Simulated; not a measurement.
Cu2O with phosphorus replacing O: field gradients at two levels of theory

Cell: a supercell of Cu2O (cuprite type, Pn-3m) built from an entry of the Crystallography Open Database (COD), with the ions relaxed around the defect (PBE).

```xyz
24
Lattice="-4.2600 4.2600 4.2600 4.2600 -4.2600 4.2600 4.2600 4.2600 -4.2600" Properties=species:S:1:pos:R:3 pbc="T T T"
Cu    1.2082    1.2082    1.2082
Cu    0.9932    0.9932    5.4019
Cu    0.9932    5.4019    0.9932
Cu    5.4019    0.9932    0.9932
Cu    1.1419    3.2668    3.2668
Cu    0.9932    3.1181   -0.9932
Cu    0.9932   -0.9932    3.1181
Cu   -3.0518    3.0518    3.0518
Cu    3.2668    3.2668    1.1419
Cu    3.0518    3.0518   -3.0518
Cu    3.1181   -0.9932    0.9932
Cu   -0.9932    3.1181    0.9932
Cu    3.2668    1.1419    3.2668
Cu    3.1181    0.9932   -0.9932
Cu    3.0518   -3.0518    3.0518
Cu   -0.9932    0.9932    3.1181
P     0.0000    0.0000    0.0000
O     0.0000    0.0000    4.2600
O     0.0000    4.2600    0.0000
O     4.2600    0.0000    0.0000
O     2.2680    2.2680    2.2680
O     1.9920    1.9920   -1.9920
O     1.9920   -1.9920    1.9920
O    -1.9920    1.9920    1.9920
```

Sites (sets of like atoms) are named by element and the number of their first atom in this list.

First run. Computed with an electronic-structure code: DFT, PBE, plane waves and PAW, scalar-relativistic, collinear spin, 420 eV cutoff, Γ-centred 3×3×3 k-points, Fermi–Dirac smearing 0.01 eV. Start moments as typed (μB): 1 on each P, none on the rest.

| site | atom | V_zz (10²¹ V/m²) | η |
| --- | --- | --- | --- |
| Cu1 | 1 | -8.28 | 0.00 |
| Cu2 | 2 | -6.29 | 0.30 |
| P | 17 | 0.00 | – |
| O18 | 18 | 1.37 | 0.00 |
| O21 | 21 | -2.99 | 0.00 |

Second run. The same atoms and settings, except that the functional is r2SCAN and the cutoff is 500 eV.

(1) Given the first result, estimate the second.

Results:

(1) 

```
site  atom    V_zz     η  change of V_zz
 Cu1     1  -10.51  0.00           -2.23
 Cu2     2   -8.85  0.22           -2.56
   P    17    0.00     –            0.00
 O18    18    1.35  0.00           -0.02
 O21    21   -3.03  0.00           -0.04
```

The largest change of V_zz is on Cu2, from -6.29 to -8.85. In per cent, |V_zz| changes by +27 to +41 on Cu, +1 on O (all sites that start above 2).

The defect repeats with the cell of 24 atoms, so it feels its images: sites between two images don't show the values beside a lone defect, and zeros or small values of η there can come from the images' arrangement. Cu carries a gradient in the pure host already, so the values there aren't the defect's effect alone. The relaxation keeps the site symmetry -43m of the start, so the impurity can't leave its site; a distortion that would localise the partly filled state isn't explored. The defect cell has no gap above 0.1 eV on its mesh, so the values can hang on the smearing and the k-mesh. Semilocal functionals underestimate gradients at Cu(I) with two or three neighbours, in Cu₂O by a fifth to nearly a half. The start moments die out, and the run ends without spin.
For the first run: The cell keeps the host's lattice, and with the defect in it the PBE pressure is 10 GPa.
For the second run: The program didn't check the stability of this electronic state in full, so a lower one may lie near. The cell keeps the host's lattice, and with the defect in it the r2SCAN pressure is 6 GPa.

Time and hardware: of two timed runs behind this (inputs of 24 atoms), the shorter took 62 s of wall time and the longer 2.1 min, on 4 threads of Arm Neoverse V1 or Intel Xeon at 2.8 GHz (Skylake/Cascade Lake). Launch command: `dft run input.yaml --threads 4 --pin off --max-ram 8192MiB --backend cpu --events-out ev --progress --plain --runs-dir out`. The machines were shared, and the program was a development build.
